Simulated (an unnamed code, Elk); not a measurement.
TiRu: a sweep of one setting

```yaml
crystal:
  lattice:
    - [3.06700, 0.00000, 0.00000]
    - [0.00000, 3.06700, 0.00000]
    - [0.00000, 0.00000, 3.06700]
  atoms:
    - { symbol: Ti, position: [0.50000, 0.50000, 0.50000] }
    - { symbol: Ru, position: [0.00000, 0.00000, 0.00000] }
```

Atoms are numbered in the order listed.

The conventional cell has a = 3.067 Å, b = 3.067 Å, c = 3.067 Å, α = 90.00°, β = 90.00°, γ = 90.00°. Ti (atom 1) has 8 Ru at 2.66 Å as nearest neighbours. Ru (atom 2) has 8 Ti at 2.66 Å as nearest neighbours.

The cell is COD entry 1527977, as deposited and not checked against the literature; nothing was relaxed.

Sphere radii of the base run: Ti 2.22, Ru 2.40 bohr.

All numbers below come from DFT, PBE, all-electron APW+lo, Dirac cores, scalar-relativistic bands in Elk 11.2.3 with local patches.

The runs use a Γ-centred 11×11×11 k mesh, Fermi–Dirac smearing of 0.0816 eV, R·Kmax = 8 on the mean sphere radius, lmax = 10, no spin polarisation; the unnamed code's LAPW agrees with Elk's plain run of this crystal in finding no gap (where the two part, Elk's levels and gaps are left out). One setting is then changed at a time.

| lmaxo | free energy less the base's (meV/atom) | Ti1 1s below the Fermi level (eV) | charge in the sphere of Ti1 (e) | loops | basis size at Γ |
| --- | --- | --- | --- | --- | --- |
| 7 (base) | 0.0 | 4862.46 | 20.032 | 18 | 183 |
| 3 | 27.1 | 4862.43 | 20.031 | 18 | 183 |
| 4 | -4.1 | 4862.45 | 20.031 | 18 | 183 |
| 5 | 1.5 | 4862.47 | 20.031 | 18 | 183 |
| 9 | 0.4 | 4862.46 | 20.032 | 18 | 183 |

Wall time with 2 atoms in the input: unnamed code, 43 s on one thread of Arm Neoverse V1. Times give a sense of scale. Some hosts were shared, so times are rough. The unnamed code was a development build.
